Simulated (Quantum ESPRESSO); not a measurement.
**CaGaSiH under changes of volume**

One of the cells (17.259 Å³/atom); the others are scaled copies at fixed shape and fractional positions:

```
CELL_PARAMETERS angstrom
4.09110 0.00000 0.00000
-2.04555 3.54300 0.00000
0.00000 0.00000 4.76280
ATOMIC_POSITIONS crystal
Ga 0.00000 0.00000 0.55680
Ca 0.33333 0.66667 0.00000
Si 0.66667 0.33333 0.43370
H 0.00000 0.00000 0.92500
```

- Program: Quantum ESPRESSO 7.5
- Functional: PBE
- Potentials or basis: SSSP 1.3 efficiency PBE
- Cutoff: 952 eV
- Density cutoff: 7619 eV
- k mesh: 8 × 8 × 6
- Occupations: fermi-dirac, width 0.05 eV
- Spin: no spin polarisation

```tsv
volume (Å³/atom)	energy over the lowest point (meV/atom)	pressure (GPa)	gap on the mesh (eV)	largest force (eV/Å)
16.223	14.12	4.4	0.19	0.190
16.569	?	?	?	?
16.914	1.61	1.3	0.24	0.083
17.259	0.00	0.0	0.26	0.035
17.604	1.07	-1.2	0.29	0.017
17.949	4.57	-2.2	0.30	0.051
18.294	10.26	-3.2	0.32	0.088
```

Q: What does the run at 16.569 Å³/atom give?

A: Energy over the lowest point 6.21 meV/atom; pressure 2.8 GPa; gap on the mesh 0.22 eV; largest force 0.134 eV/Å.

Worked out: A Birch-Murnaghan fit of order 3 (a polynomial in V^(-2/3)) to the other rows has its minimum at 17.29 Å³/atom with B0 = V·E''(V) = 62 GPa and B' = 4.1 at fixed shape and positions, which overstates the stiffness. It gives 6.20 meV/atom at 16.569 Å³/atom, against the run's 6.21, and -dE/dV = 2.9 GPa, against 2.8. A parabola through the other rows of the gap, of slope 1.23 eV per unit of ln V there, gives 0.22 eV, against the run's 0.22.

Energies are extrapolated to zero smearing.

A mesh can miss the band edges. Spin-orbit coupling on Ga is left out.

Time and hardware: 7 timed runs behind this (PBE single point; inputs of 4 atoms) took 2.6 to 3.5 min of wall time each (median 2.9 min), on one thread of Arm Neoverse V1. Launch command: `OMP_NUM_THREADS=1 pw.x -in pw.in > pw.out`. The hosts were shared with other jobs, which can slow a run.
